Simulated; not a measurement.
# YCu$_{2}$ (Imma)

Theory: DFT PBE, scalar-relativistic, plane waves, PAW.

Plane waves to 420 eV, a k mesh through Γ of 10×10×10 on the computed 6-atom cell and Gaussian smearing (0.10 eV); no spin polarisation.

The structure is relaxed at this level of theory with its symmetry kept. Whether it is the stable form of this composition wasn't checked.

```xyz
6
Lattice="-2.1520 3.4286 3.6705 2.1520 -3.4286 3.6705 2.1520 3.4286 -3.6705" Properties=species:S:1:pos:R:3 pbc="T T T"
Y     0.0000    1.7143    3.9866
Y     2.1520    1.7143   -0.3161
Cu    0.0000    0.3479    1.2106
Cu    0.0000    3.0807    1.2106
Cu    2.1520    3.0807    2.4598
Cu    2.1520    0.3479    2.4598
```

| Property | Result |
| --- | --- |
| Space group | Imma (No. 74) |
| Volume per atom | 121.8 bohr³ |
| Formation energy from the elements' standard states (uncorrected) | -0.274 eV/atom |
| Kohn–Sham band gap | none (metal) |
| Density of states at the Fermi level | 3.16 states/eV per cell |
| Löwdin character within 0.5 eV of the Fermi level | Y 4d 57 %, Cu 3d 8 %, Y 5s 8 %, unprojected 20 % |
| Bader charges (e) | Y (2 in the cell) 1.53, Cu (4 in the cell) -0.76 |

Time and hardware: 3 timed runs behind this took 5.4 s to 4.3 min of wall time each, on one thread (processor not recorded). For example: PBE single point, 4.3 min. The program was a development build.
